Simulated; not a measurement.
## ScPd3: zone-centre modes under pressure

ScPd3, Pm-3m, a = 3.943 Å. The structure is a COD entry; whether it is the stable form wasn't checked. The program: PBEsol, PAW, 420 eV, Γ-centred 10×10×10 mesh on 4 atoms, Fermi-Dirac smearing 0.15 eV; no spin polarisation. Cell and atoms are relaxed at each pressure with the symmetry kept; optical modes at Γ by linear response, in cm⁻¹, matched by rank (the highest 3 distinct ones).

```
P (GPa) V (Å³/atom)     ω1     ω2     ω3
      0       15.326  140.8  166.6  215.3
      2       15.150  144.4  171.1  221.8
      6       14.830      ?      ?      ?
```

Problem. Get each mode's Grüneisen parameter γ = −d ln ω/d ln V from the other rows and predict the missing frequencies.

Solution. ln(V/V0) = 0.0000, -0.0116, -0.0329; a line through ln(ω/ω0) of the 2 known rows gives ω1: γ = 2.176, predicted 151.2, computed 151.4; ω2: γ = 2.298, predicted 179.7, computed 179.9; ω3: γ = 2.564, predicted 234.2, computed 234.2. The worst miss is 0.1 %, or 2 % of the shift under pressure, so a constant γ serves at that level. In a metal these frequencies hang on the mesh and smearing.

The mesh isn't the same in all rows (10×10×10, 12×12×12).

Timing: 3 timed runs behind this (PBEsol phonon) took 4.2 to 11 min of wall time each, on one thread of Arm Neoverse V1. Launch command: `dft run input.yaml --threads 1 --pin off --max-ram 3072MiB --backend cpu --events-out ev --progress --plain --runs-dir out`. The hosts were shared, and the program was a development build.
